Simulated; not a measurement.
Theory: DFT PBE, scalar-relativistic, plane waves, PAW. All cells share a 420 eV cutoff and Γ-centred k meshes spaced at most about 0.3 Å⁻¹ (2π included). No spin polarisation.

These are static total energies at zero pressure.

Problem. Which of these relaxed structures of ScBr3 is the lowest in energy?
A.

```
CELL_PARAMETERS angstrom
5.30275 0.00000 0.00000
0.00000 5.30275 0.00000
0.00000 0.00000 5.30275
ATOMIC_POSITIONS crystal
Sc 0.00000 0.00000 0.00000
Br 0.50000 0.00000 0.00000
Br 0.00000 0.50000 0.00000
Br 0.00000 0.00000 0.50000
```

B.

```
CELL_PARAMETERS angstrom
10.86839 0.00000 0.00000
-5.43419 9.41230 0.00000
0.00000 0.00000 3.52131
ATOMIC_POSITIONS crystal
Sc 0.33333 0.66667 0.75000
Sc 0.66667 0.33333 0.25000
Br 0.22585 0.45170 0.25000
Br 0.54830 0.77415 0.25000
Br 0.22585 0.77415 0.25000
Br 0.77415 0.54830 0.75000
Br 0.45170 0.22585 0.75000
Br 0.77415 0.22585 0.75000
```

C.

```
CELL_PARAMETERS angstrom
5.02429 0.00000 0.00000
-2.51215 4.35117 0.00000
0.00000 0.00000 5.33786
ATOMIC_POSITIONS crystal
Sc 0.00000 0.00000 0.50000
Br 0.33333 0.66667 0.60259
Br 0.66667 0.33333 0.39741
Br 0.00000 0.00000 0.00000
```

Solution. B. The next of these, A, lies 96 meV/atom higher. Forms: B P6_3/mmc; A ReO3 type, Pm-3m; C P-3m1. Counting Br atoms around Sc (those within 1.25 times the shortest such distance or 1.15 times the sum of covalent radii; a plus sign parts nearer from farther groups): B has Sc 6; A has Sc 6; C has Sc 2+6. Origin: A and C, invented; B, reached from a Materials Project cell.

Weakly bound directions are ill-defined at this level, which has no dispersion term (P6_3/mmc), and this can change margins and order among such cells. Cells relaxed within their symmetry can be saddle points. Some candidate types were left out of the draw beforehand, so a known form may be missing.
